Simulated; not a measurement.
A crystal relaxed with r2SCAN has space group Imm2 (No. 44) and a = 4.420 Å, b = 13.323 Å, c = 6.348 Å.

```tsv
atom	site	x	y	z
Xx	4d	0.0000	0.1602	0.2397
Te	4d	0.5000	0.1528	0.5256
Te	2a	0.0000	0.0000	0.9695
```

The r2SCAN gap is indirect, 0.56 eV (X to Γ), below the direct gap of 0.63 eV at Γ. With HSE06 the valence top lies at X and the conduction bottom at Γ, 0.92 eV higher; the smallest vertical gap, at Γ, is 0.98 eV. The PBE gap is indirect, 0.19 eV (X to Γ), below the direct gap of 0.26 eV at Γ. Meshes: r2SCAN 8×8×8, HSE06 4×4×4, PBE 8×8×8.

**Question.** Which element is Xx?
A. Ga
B. In
C. Tl
D. B

**Answer.** B. Xx is In: In2Te3 (Imm2) from a database of computed structures. Around In lie 4 Te at 2.74–2.86 Å; around Te lie 3 In at 2.84–2.86 Å; around Te lie 2 In at 2.74 Å.

Calculated for a static, non-magnetic cell.

Spin-orbit coupling is left out, which matters wherever the heavy atoms make up the band edges.

Run times: 7 timed runs behind this (inputs of 5 atoms) needed 50 s to 4.1 min of wall time each (median 83 s), on 2 threads of AMD EPYC 7R13 (Zen 3), plus one NVIDIA H100 GPU for 2 of the runs. The hosts were shared with other jobs. The program was a development build.
